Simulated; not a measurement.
## SnSb, one cell by several methods

```
Sn Sb
1.0
     2.15341    1.24327    3.53801
    -2.15341    1.24327    3.53801
     0.00000   -2.48655    3.53801
Sn Sb
1 1
Direct
  0.00000 0.00000 0.00000
  0.50000 0.50000 0.50000
```

Atoms are numbered in the order listed.

The cell comes from COD entry 9013158, which wasn't checked; take it as a given geometry. It is an old determination, and later ones may differ. The listed cell was then made from it by scaling, straining or moving an atom.

Spin–orbit coupling is left out, though it moves levels of the heavy atoms by tenths of an eV or more.

Methods: DFT, LDA, PAW with the program's default frozen-core files, scalar-relativistic; DFT, LDA, all-electron PAW with datasets made for the crystal, scalar-relativistic; DFT, LDA, all-electron LAPW, scalar-relativistic.

For PAW: a Γ-centred 12×12×12 k mesh, Fermi–Dirac smearing of 0.05 eV, cutoff 420 eV, no spin polarisation; the PAW files were made with PBE, and the program remakes their frozen cores for this functional. The crystal-made all-electron datasets (AE datasets) take a cutoff of 240 eV at this cell. LAPW targets a basis error of 0.5 meV/atom. The runs share mesh, smearing and spin set-up. Plane-wave (PAW) pressures include the program's estimate of the Pulay term.

Stress and pressure are positive in compression.

```tsv
quantity	PAW	AE datasets	LAPW
pressure (GPa)	-1.86	-1.83	-1.83
stress xx (GPa)	-1.81	-1.79	-1.79
stress zz (GPa)	-1.95	-1.93	-1.93
```

Time and hardware: 3 timed runs behind this (inputs of 2 atoms) needed 15 to 66 s of wall time each, on one thread of Arm Neoverse V2. Launch command: `dft run input.yaml --threads 1 --pin off --max-ram 3072MiB --backend cpu --events-out ev --progress --plain --runs-dir out`. The hosts were shared with other jobs. The program was a development build.
